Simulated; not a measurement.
**Piezoelectric tensor of AlGaAs2**

Computed with an electronic-structure code, DFT LDA, scalar-relativistic, plane waves, PAW. Cutoff 420 eV, 12×12×12 k-points (Γ-centred), fixed occupations. No spin polarisation.

Equilibrium structure at this level:
```yaml
crystal:
  lattice:
    - [1.98616, 1.14671, 6.48533]
    - [-1.98616, 1.14671, 6.48533]
    - [0.00000, -2.29342, 6.48533]
  atoms:
    - { symbol: Al, position: [0.99974, 0.99974, 0.99974] }
    - { symbol: Ga, position: [0.50017, 0.50017, 0.50017] }
    - { symbol: As, position: [0.12509, 0.12509, 0.12509] }
    - { symbol: As, position: [0.62501, 0.62501, 0.62501] }
```

Q: Give the clamped-ion proper piezoelectric stress tensor e_iJ (C/m², Voigt columns xx yy zz yz xz xy).

A:
```
x    0.00  0.00  0.00  0.00  0.45 -0.61
y   -0.61  0.61  0.00  0.45  0.00  0.00
z    0.43  0.43 -0.86  0.00  0.00  0.00
```
Signs follow the orientation of the cell as given.

Whether AlGaAs2 exists in this form wasn't checked.

Cost: 1 run of about 12 core-minutes, on Intel Xeon 6975P-C (Granite Rapids) (shared hosts).